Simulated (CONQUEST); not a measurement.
GaAs:

```xyz
4
Lattice="3.9978 0.0000 0.0000 0.0000 3.9978 0.0000 0.0000 0.0000 5.6537" Properties=species:S:1:pos:R:3 pbc="T T T"
As    0.0330    2.0351    1.4069
As    2.0319    0.0362    4.2337
Ga    1.9547    1.9995    2.8805
Ga    3.9535    0.0006    0.0536
```

The cell isn't the ideal one: atoms moved at random, drawn with an rms of 0.05 Å.

Base run:

| Property | Result |
| --- | --- |
| Program | CONQUEST 1.3 |
| Functional | PBE |
| Potentials or basis | PseudoDojo NC PBE, SZ, grid cutoff 120 Ha |
| k mesh | 7 × 7 × 5 |
| Occupations | fermi-dirac, width 0.05 eV |
| Spin | no spin polarisation |

Its results: band gap on the k mesh 0.44 eV; pressure 8.5 GPa; largest force 1.202 eV/Å.

The run is repeated on the same cell with these changes: potentials or basis from PseudoDojo NC PBE, SZ, grid cutoff 120 Ha to PseudoDojo NC PBE, SZP, grid cutoff 120 Ha. What comes out?

Band gap on the k mesh 0.53 eV; pressure 7.2 GPa; largest force 1.083 eV/Å.

Caveats: the atomic basis is small; the box holds several primitive cells, so bands are folded and the points are those of the box's own zone; the basis of atomic orbitals isn't converged, which shifts pressures, moduli and gaps; an odd mesh through Γ misses points on the zone boundary, where band edges often lie (some runs).

Timing: of two timed runs behind this (PBE single point), the shorter needed 22 s of wall time and the longer 47 s, on one thread of Intel Xeon Platinum 8375C (Ice Lake). Launch command: `Conquest`. The hosts were shared with other jobs, which can slow a run.
